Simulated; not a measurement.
Si: Ag on a Si site

These are results of an electronic-structure code, DFT LDA, scalar-relativistic, plane waves, PAW, not measurements. (420 eV cutoff, 3×3×3 k-mesh, Gaussian smearing of 0.02 eV, collinear spin in charge 0 alone)

Host crystal, relaxed:

```xyz
2
Lattice="0.0000 2.7010 2.7010 2.7010 0.0000 2.7010 2.7010 2.7010 0.0000" Properties=species:S:1:pos:R:3 pbc="T T T"
Si    4.0515    4.0515    4.0515
Si    2.7010    2.7010    2.7010
```

Supercell of 32 atoms, rows in host cell vectors: -1 3 -1; -1 -1 3; 3 -1 -1. Atoms relax at the host's cell from a start displaced at random by 0.06 Å near the defect, so other minima may exist. The cell is small, so energies carry finite-size errors of tenths of an eV. The host's Kohn–Sham gap is 0.44 eV. Charged cells are corrected for image charges with the computed static dielectric tensor (mean 13.3) and aligned with the host's potential at far atoms (alignment terms reach 0.17 eV; the program doubts the alignment in some charges, where it is up to 0.17 eV). No band-filling term is added, and the Fermi level counts from the host's valence band top.

Starting moments were lost in some runs.

Defect: Ag on a Si site set at (0.750, 0.750, 0.750) of the host cell. Before relaxation its nearest neighbours are 4 Si at 2.34 Å.

| charge | over the neutral state (eV) | moment (μB) | largest move (Å) | atoms near the site |
| --- | --- | --- | --- | --- |
| +1 | 0.13 | 0.00 | 0.14 | 4 Si at 2.44 Å |
| 0 | 0.00 | 0.00 | 0.10 | 4 Si at 2.41 Å |

Among the charges computed the stable one is 0 at the valence band top and stays so across the gap. In charge +1 the extra carrier would gain by moving to a band edge of the host, so it isn't bound in the gap. In charge +1, 0 the cell has partly filled bands: a level of the defect may be part filled, the carrier may sit in the host's bands, or levels may cross between the k points, so transitions that involve it are doubtful. Without the alignment that the program doubts, the level (+1/0) would lie at 0.04 eV, inside the gap, so these runs don't decide whether the defect changes charge there.

Cost: 3 runs of about 51 core-minutes in all, on Arm Neoverse V2 (shared hosts).